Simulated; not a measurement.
**CaF2: a tetragonal deformation path**

An exercise on one series of results from a longer session: the logs are not shown, and one member is left open.

Program: an electronic-structure code. Level of theory: DFT r2SCAN, scalar-relativistic, plane waves, PAW. These are calculated values, not measurements.

### The system as given

It takes space group Fm-3m (No. 225, cubic). The conventional cell has a = 5.463 Å, b = 5.463 Å, c = 5.463 Å, α = 90.00°, β = 90.00°, γ = 90.00°. Ca (site symmetry m-3m) has 8 F at 2.37 Å in its first shell of neighbours. F (site symmetry -43m) has 4 Ca at 2.37 Å in its first shell of neighbours.

As a file:

```
CELL_PARAMETERS angstrom
0.00000 2.73125 2.73125
2.73125 0.00000 2.73125
2.73125 2.73125 0.00000
ATOMIC_POSITIONS crystal
Ca 0.00000 0.00000 0.00000
F 0.25000 0.25000 0.25000
F 0.75000 0.75000 0.75000
```

The cell is taken as given, not relaxed at this level.

### The reference cell

Reference values: F = -3448.1179 eV; pressure -1.12 GPa; largest force 0.000 eV/Å; gap on the mesh 7.95 eV. It was computed beforehand with the settings of the runs below.

The first run:

At fixed volume and fractional coordinates, lengths along (0.000, 0.000, 1.000) are scaled against those across it; ρ is that ratio over its starting value.

Contents of input.yaml:

```yaml
crystal:
  lattice:
    - [0.0, 3.0658788048, 2.167576315]
    - [3.0658788048, 0.0, 2.167576315]
    - [3.0658788048, 3.0658788048, 0.0]
  atoms:
    - { symbol: Ca, position: [0.0, 0.0, 0.0] }
    - { symbol: F, position: [0.25, 0.25, 0.25] }
    - { symbol: F, position: [0.75, 0.75, 0.75] }
basis:
  ecutwfc: 500
kpoints:
  mp_grid: { grid: [8, 8, 8] }
hamiltonian:
  xc: r2scan
scf:
  occupations: { method: gaussian, width: 0.05 }
output:
  forces: true
  stress: true
  eigenvalues: true
```

Command:

```
> dft run input.yaml --threads 1 --pin off --max-ram 2560MiB --backend cpu --events-out ev --progress --plain --runs-dir out
```

Steps of the session up to this table: Point ρ = 0.707; ρ = 1.414; At ρ = 0.850; ρ = 1.200; At ρ = 0.780; At ρ = 1.300; Point ρ = 0.920; ρ = 1.100; At ρ = 0.650; Point ρ = 1.500; At ρ = 0.960; Point ρ = 1.050.

One table of the session follows, with a row left open; its other results are not shown here.

It belongs to the step «The scan collected». 

```
    ρ  ΔE (meV/atom)  pressure (GPa)  gap on the mesh (eV)
0.650          792.3             6.0                  2.75
0.707          473.9             2.3                  4.24
0.780          226.2             0.0                  5.70
0.850           92.7            -0.8                  6.73
0.920           23.9            -1.1                  7.46
0.960            5.7            -1.1                  7.76
1.000            0.0            -1.1                  7.95
1.050            8.2            -1.1                  7.80
1.100           31.7            -1.1                  7.51
1.200          120.1            -1.2                  6.67
1.300              ?               ?                     ?
1.414          477.0            -1.0                  4.37
1.500          680.3            -0.7                  3.38
```

**Question.** Estimate the row for ρ = 1.300.

Worked estimate for «ΔE (meV/atom)». A straight line through the neighbours (1.200, 120.1) and (1.414, 477.0) gives 120.1 + (477.0 − 120.1) × (1.300 − 1.200) / (1.414 − 1.200) = 286.9; a parabola fitted to 4 rows on both sides gives 259.3.

The run gave: ΔE (meV/atom): 259.5; pressure (GPa): -1.2; gap on the mesh (eV): 5.64. In «ΔE (meV/atom)» the line misses by +27.4 and the parabola by -0.2.

Timing: 13 of the runs behind this (r2SCAN single point; inputs of 3 atoms) took 3.5 to 6.5 s of wall time each (median 5.2 s), on one thread of Arm Neoverse V2. The hosts were shared, so the times are rough. The program was a development build.
